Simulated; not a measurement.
ZrPt3, DFT, LDA, all-electron LAPW, scalar-relativistic, run on 1 thread of Intel(R) Xeon(R) Platinum 8488C (Sapphire Rapids) on a shared host.

The geometry is COD entry 1522858, unchecked; take it as a test cell. The listed cell was then made from it by scaling, straining or moving an atom.

Command: `dft run input.yaml --threads 1 --pin off --max-ram 4096MiB --backend cpu --events-out ev --progress --plain --runs-dir out`

```yaml
crystal:
  lattice:
    - [4.0425060212, 0.0, 0.0]
    - [0.0, 4.0425060212, 0.0]
    - [0.0, 0.0, 4.0425060212]
  atoms:
    - { symbol: Zr, position: [0.0, 0.0, 0.0] }
    - { symbol: Pt, position: [0.0, 0.5, 0.5] }
    - { symbol: Pt, position: [0.5, 0.0, 0.5] }
    - { symbol: Pt, position: [0.5, 0.5, 0.0] }
kpoints:
  mp_grid: { grid: [9, 9, 9] }
  band_path:
    path:
      - [0.0, 0.0, 0.0]
      - [0.0, 0.5, 0.0]
      - [0.5, 0.5, 0.0]
      - [0.0, 0.0, 0.0]
      - [0.5, 0.5, 0.5]
      - [0.0, 0.5, 0.0]
      - [0.5, 0.5, 0.5]
      - [0.5, 0.5, 0.0]
    npoints: 5
scf:
  occupations: { method: fermi_dirac, width: 0.08 }
hamiltonian:
  xc: lda
  pseudopotentials: { kind: all_electron, lapw: { basis_error: 0.001 } }
output:
  forces: true
  stress: true
  eigenvalues: true
```

Task: How large is the problem that the program sets up?

Result: 35 irreducible k-points, 619 plane waves at Γ, 93 bands.

Task: Estimate the wall time and the peak memory.

Result: 71 s of wall time for 11 SCF iterations, with a peak of 0.71 GiB. Times on shared machines scatter by tens of per cent.
